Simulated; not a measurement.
Runs of the program on ScSi. It takes space group Cmcm (No. 63, orthorhombic). The conventional cell has a = 3.994 Å, b = 9.907 Å, c = 3.667 Å, α = 90.00°, β = 90.00°, γ = 90.00°. Sc (site symmetry m2m) is surrounded by 7 Si at 2.77 to 2.95 Å. Around Si (site symmetry m2m) lie 2 Si at 2.43 Å and 5 Sc at 2.77 to 2.78 Å. The cell is a database's computed one.

```csv
task,level,cutoff (eV),basis error allowed,pressure (GPa),largest force (eV/Å)
single point,PBEsol,198,0.001 eV/atom,-2.8,0.07
band structure,PBEsol,177,0.002 eV/atom,-2.8,0.07
band structure,r2SCAN,176,0.002 eV/atom,-0.3,(a)
band structure,LDA,177,0.002 eV/atom,-5.6,0.08
```

Alike in all rows: potentials or basis all-electron LAPW, scalar-relativistic; no spin polarisation; cell as given; k mesh 7 × 7 × 7; smearing fermi-dirac 0.05 eV.

Task: Fill in the values left out.

Result: (a) 0.04.

Not every run made on this cell is shown here.

Time and hardware: 4 timed runs behind this (inputs of 4 atoms) took 5.1 to 37 s of wall time each, on 2 threads of AMD EPYC 9R45 (Zen 5) or Intel Xeon at 2.5 GHz (Skylake/Cascade Lake). The hosts were shared, so the times are rough. The program was a development build.
